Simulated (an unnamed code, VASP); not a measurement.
**NiI2 in two plane-wave programs**

Wanted: the spread between two codes on one cell, functional and k mesh.

Program: the unnamed code. Level of theory: plane waves, with VASP 6.6.1 beside it; single point at PBEsol, DFT+U, band structure at LDA and band structure at PBEsol. Results are calculated unless marked as measured.

### Step 1. Starting point

The structure is trigonal, space group R-3m (No. 166). Conventional cell: a = 3.955 Å, b = 3.955 Å, c = 21.024 Å, α = 90.00°, β = 90.00°, γ = 120.00°. Nearest to Ni lie 6 I at 2.75 Å. Nearest to I lie 3 Ni at 2.75 Å. Farther neighbours and most contacts between anions are not listed.

Structure file:

```xyz
6
Lattice="3.9550 2.2834 14.0162 0.0000 2.2834 14.0162 0.0000 -2.2834 7.0081" Properties=species:S:1:pos:R:3 pbc="T T T"
Ni    0.0000    0.0000    0.0000
Ni    1.9775    1.1417    7.0081
I     0.0000    0.0000    5.4760
I     1.9775    1.1417   12.4841
I     0.0000    0.0000   15.5482
I     1.9775    1.1417   22.5563
```

### Step 2. VASP: single point, PBEsol, DFT+U

A single point gives forces, pressure and levels at one fixed geometry, so differences don't come from the geometry; what else differs is listed under the comparison.

Lines of VASP's logs that name or quote its potential files are left out.

Input file INCAR:

```
SYSTEM = NiI2
PREC = Accurate
ENCUT = 400
EDIFF = 1E-06
NELM = 100
ISMEAR = -1
SIGMA = 0.05
LREAL = .FALSE.
ALGO = Normal
GGA = PS
NBANDS = 33
ISPIN = 2
MAGMOM = 1 -1 0 0 0 0
LDAU = .TRUE.
LDAUTYPE = 2
LDAUL = 2 -1
LDAUU = 4 0
LDAUJ = 0 0
LDAUPRINT = 1
LASPH = .TRUE.
LMAXMIX = 4
LORBIT = 11
LWAVE = .FALSE.
LCHARG = .FALSE.
KPAR = 4
ISIF = 2
```

Input file POSCAR:

```
NiI2
1.0
    3.9549866918      2.2834126312     14.0161600108
    0.0000000000      2.2834126312     14.0161600108
    0.0000000000     -2.2834126311      7.0080800054
Ni I
2 4
Direct
    0.0000000000      0.0000000000      0.0000000000
    0.5000000000      0.0000000000      0.0000000000
    0.0000000000      0.2604615500      0.2604615500
    0.5000000000      0.2604615500      0.2604615500
    0.0000000000      0.7395384500      0.7395384500
    0.5000000000      0.7395384500      0.7395384500
```

Input file KPOINTS:

```
Automatic mesh
0
Gamma
7 7 7
0 0 0
```

Potentials, in the order of the species: Ni and I (PBE family, release 64).

The run is started by

```
$ mpirun -np 4 vasp_std
```

Numbers of over 12 decimals in the logs are rounded to 6 here.

Log:

```text
[banner, memory and clock lines left out]
running    4 mpi-ranks, on    1 nodes
 distrk:  each k-point on    1 cores,    4 groups
 distr:  one band on    1 cores,    1 groups

 POSCAR found type information on POSCAR NiI
 POSCAR found :  2 types and       6 ions
|                                                                             |
|               ----> ADVICE to this user running VASP <----                  |
|                                                                             |
|     You enforced a specific xc type in the INCAR file but a different       |
|     [... a line on the potential file left out ...]
|     I HOPE YOU KNOW WHAT YOU ARE DOING!                                     |
|                                                                             |

 LDA part: xc-table for (Slater+PW92), standard interpolation
 POSCAR, INCAR and KPOINTS ok, starting setup
 FFT: planning ... GRIDC
 FFT: planning ... GRID_SOFT
 FFT: planning ... GRID
 WAVECAR not read
 entering main loop
       N       E                     dE             d eps       ncg     rms          rms(c)
DAV:   1     0.302193302798E+03    0.30219E+03   -0.16237E+04 13200   0.106E+03
DAV:   2     0.157991644680E+02   -0.28639E+03   -0.27218E+03 14455   0.254E+02
DAV:   3    -0.140816970795E+02   -0.29881E+02   -0.28864E+02 15816   0.951E+01
DAV:   4    -0.150945596926E+02   -0.10129E+01   -0.10105E+01 17381   0.184E+01
DAV:   5    -0.151172317516E+02   -0.22672E-01   -0.22668E-01 16554   0.302E+00    0.147E+01
DAV:   6    -0.158088546479E+02   -0.69162E+00   -0.15210E+01 15432   0.810E+01    0.127E+01
DAV:   7    -0.162542872899E+02   -0.44543E+00   -0.29694E+00 17016   0.282E+01    0.591E+00
DAV:   8    -0.164945411449E+02   -0.24025E+00   -0.37268E-01 18699   0.841E+00    0.407E+00
DAV:   9    -0.164916148030E+02    0.29263E-02   -0.39386E-01 15521   0.175E+01    0.143E+00
DAV:  10    -0.165095575930E+02   -0.17943E-01   -0.12015E-01 18268   0.298E+00    0.584E-01
DAV:  11    -0.165118397164E+02   -0.22821E-02   -0.10752E-02 15768   0.184E+00    0.259E-01
DAV:  12    -0.165122388587E+02   -0.39914E-03   -0.13980E-03 16559   0.385E-01    0.173E-01
DAV:  13    -0.165122469156E+02   -0.80570E-05   -0.37089E-04 19001   0.462E-01    0.607E-02
DAV:  14    -0.165122946498E+02   -0.47734E-04   -0.27494E-04 15697   0.150E-01    0.167E-02
DAV:  15    -0.165122963161E+02   -0.16663E-05   -0.11886E-05 18429   0.196E-02    0.780E-03
DAV:  16    -0.165122973046E+02   -0.98849E-06   -0.12802E-06 10067   0.194E-02
   1 F= -.16512297E+02 E0= -.16512294E+02  d E =-.603483E-05  mag=    -0.0000
```

Hardware: 4 MPI ranks of Intel Xeon Platinum 8488C (Sapphire Rapids), shared host.

Parts of OUTCAR (step 2):

```text
ion  position               nearest neighbor table
   1  0.000  0.000  0.000-   5 2.75   3 2.75   6 2.75   4 2.75   6 2.75   4 2.75
   2  0.500  0.000  0.000-   6 2.75   4 2.75   5 2.75   3 2.75   5 2.75   3 2.75
   3  0.000  0.260  0.260-   1 2.75   2 2.75   2 2.75
   4  0.500  0.260  0.260-   2 2.75   1 2.75   1 2.75
   5  0.000  0.740  0.740-   1 2.75   2 2.75   2 2.75
   6  0.500  0.740  0.740-   2 2.75   1 2.75   1 2.75

  LATTYP: Found a simple monoclinic cell.
 ALAT       =     6.8502378934
 B/A-ratio  =     0.5773502692
 C/A-ratio  =     1.0759766379
 COS(beta)  =    -0.3097960695

 Subroutine GETGRP returns: Found  4 space group operations
 (whereof  4 operations were pure point group operations)

The static configuration has the point symmetry C_2h.

 Found    100 irreducible k-points:

   k-points           NKPTS =    100   k-points in BZ     NKDIM =    100   number of bands    NBANDS=     33

   dimension x,y,z NGX =    96 NGY =   96 NGZ =   48
   dimension x,y,z NGXF=   192 NGYF=  192 NGZF=   96

   ENCUT  =  400.0 eV  29.40 Ry    5.42 a.u.  24.04 23.16 12.02*2*pi/ulx,y,z

   NELECT =      48.0000    total number of electrons

 k-points in reciprocal lattice and weights: Automatic mesh
   0.00000000  0.00000000  0.00000000       0.003
   0.14285714  0.00000000  0.00000000       0.006
   0.28571429  0.00000000  0.00000000       0.006
   0.42857143  0.00000000  0.00000000       0.006
  -0.00000000  0.14285714  0.00000000       0.012
   0.14285714  0.14285714  0.00000000       0.006
   0.42857143  0.14285714  0.00000000       0.012
  -0.42857143  0.14285714  0.00000000       0.012
   0.00000000  0.28571429  0.00000000       0.012
[...]
o =  0.9876  v =  0.0000  0.0000  0.0000  0.0000  0.0000  0.5652  0.0000  0.0000  0.8250 -0.0000      0.0000  0.0000  0.0000  0.0000  0.0000  0.0000  0.0000  0.0000  0.0000  0.0000
  o =  0.9877  v =  0.0000  0.0000  0.0000  0.0000  0.0000  0.0000 -0.8218  0.0056 -0.0000 -0.5697      0.0000  0.0000  0.0000  0.0000  0.0000  0.0000  0.0000  0.0000  0.0000  0.0000

 average (electrostatic) potential at core
       1 -87.6692       2 -87.6692       3 -91.7111       4 -91.7111       5 -91.7111
       6 -91.7111

 E-fermi :   3.9857

 spin component 1
 k-point     1 :       0.0000    0.0000    0.0000
  band No.  band energies     occupation
    ...
     20       2.9982      1.00000
     21       3.2168      1.00000
     22       3.2207      1.00000
     23       3.3617      1.00000
     24       3.4245      0.99999
     25       5.0981      0.00000
     26       5.1001      0.00000
     27       6.3844      0.00000
     28       7.3051      0.00000
     29       8.2071      0.00000
    ...

 k-point     2 :       0.1429    0.0000    0.0000
  band No.  band energies     occupation
    ...
     20       2.4753      1.00000
     21       2.7296      1.00000
     22       3.0224      1.00000
     23       3.1650      1.00000
     24       3.2532      1.00000
     25       4.8272      0.00000
     26       5.0169      0.00000
     27       6.9424      0.00000
     28       7.9759      0.00000
     29       8.9304      0.00000
    ...

 k-point     3 :       0.2857    0.0000    0.0000
  band No.  band energies     occupation
    ...
     20       1.7199      1.00000
     21       2.1012      1.00000
     22       2.6583      1.00000
     23       2.7979      1.00000
     24       3.0869      1.00000
     25       4.7469      0.00000
     26       4.8272      0.00000
     27       7.5632      0.00000
     28       8.3410      0.00000
     29       9.3764      0.00000
    ...

 k-point     4 :       0.4286    0.0000    0.0000
  band No.  band energies     occupation
    ...
     20       1.4407      1.00000
     21       1.8929      1.00000
     22       2.1352      1.00000
     23       2.2855      1.00000
     24       3.1698      1.00000
     25       4.5050      0.00003
     26       5.0198      0.00000
     27       7.8236      0.00000
     28       8.1378      0.00000
     29       9.8241      0.00000
    ...

 k-point     5 :      -0.0000    0.1429    0.0000
  band No.  band energies     occupation
    ...
     20       2.2580      1.00000
     21       2.7917      1.00000
     22       2.8946      1.00000
     23       3.0094      1.00000
     24       3.3416      1.00000
     25       4.7425      0.00000
     26       5.0502      0.00000
     27       7.1008      0.00000
     28       8.1229      0.00000
     29       8.7950      0.00000
    ...

 k-point     6 :       0.1429    0.1429    0.0000
  band No.  band energies     occupation
    ...
     20       2.8751      1.00000
     21       3.0269      1.00000
     22       3.1218      1.00000
     23       3.2578      1.00000
     24       3.4429      0.99998
     25       5.0073      0.00000
     26       5.0919      0.00000
     27       6.5240      0.00000
     28       7.5927      0.00000
     29       8.4883      0.00000
    ...

  Total       -2.3148461     -2.3567119     -1.6362227      0.0000000      0.0095330      0.0000000
  in kB      -19.5336303    -19.8869118    -13.8071251      0.0000000      0.0804434      0.0000000
  external PRESSURE =     -17.7425557 kB  Pullay stress =       0.0000000 kB

  energy-cutoff  :      400.00
  volume of cell :      189.87
      direct lattice vectors                 reciprocal lattice vectors
     3.954986692  2.283412631 14.016160011     0.252845351  0.000000000  0.000000000
     0.000000000  2.283412631 14.016160011    -0.252845351  0.145980332  0.047564145
     0.000000000 -2.283412631  7.008080005     0.000000000 -0.291960663  0.047564145

 POSITION                                       TOTAL-FORCE (eV/Angst)
 -----------------------------------------------------------------------------------
      0.00000      0.00000      0.00000        -0.000000      0.000000      0.000000
      1.97749      1.14171      7.00808        -0.000000      0.000000      0.000000
      0.00000      0.00000      5.47601         0.000000     -0.001120      0.187201
      1.97749      1.14171     12.48409         0.000000     -0.001120      0.187201
      0.00000      0.00000     15.54823        -0.000000      0.001120     -0.187201
      1.97749      1.14171     22.55631        -0.000000      0.001120     -0.187201
 -----------------------------------------------------------------------------------
    total drift:                                0.000000     -0.000000      0.000000

  FREE ENERGIE OF THE ION-ELECTRON SYSTEM (eV)
  ---------------------------------------------------
  free  energy   TOTEN  =       -16.5122973046 eV

  energy  without entropy=      -16.5122912697  energy(sigma->0) =      -16.51229429

 total charge
# of ion       s       p       d       tot
------------------------------------------
    1        0.341   0.324   8.246   8.911
    2        0.341   0.324   8.246   8.911
    3        1.511   2.747   0.024   4.282
    4        1.511   2.747   0.024   4.282
    5        1.511   2.747   0.024   4.282
    6        1.511   2.747   0.024   4.282
--------------------------------------------------
tot          6.725  11.637  16.588  34.951

 magnetization (x)
# of ion       s       p       d       tot
------------------------------------------
    1        0.005   0.003   1.428   1.436
    2       -0.005  -0.003  -1.428  -1.436
    3       -0.004  -0.060  -0.000  -0.064
    4        0.004   0.060   0.000   0.064
    5       -0.004  -0.060  -0.000  -0.064
    6        0.004   0.060   0.000   0.064
--------------------------------------------------
tot          0.000   0.000   0.000   0.000

[... 1 further part left out ...]
```

The magnetic state follows from one typed start and may not be the lowest.

(Continued in part 2 of 3.)

[Lines on the potential files, build, host, timing and source positions are cut from VASP's logs without a mark.]

[Logs are printed without paths, hosts, clocks, repeated set-up lines and the standing remarks that a program may print on its own settings, such as how far it seeks lower states.]

[Hosts, paths, dates, database ids (printed as entryN), source tags and the programs' standing remarks are cut or masked in the printed files.]
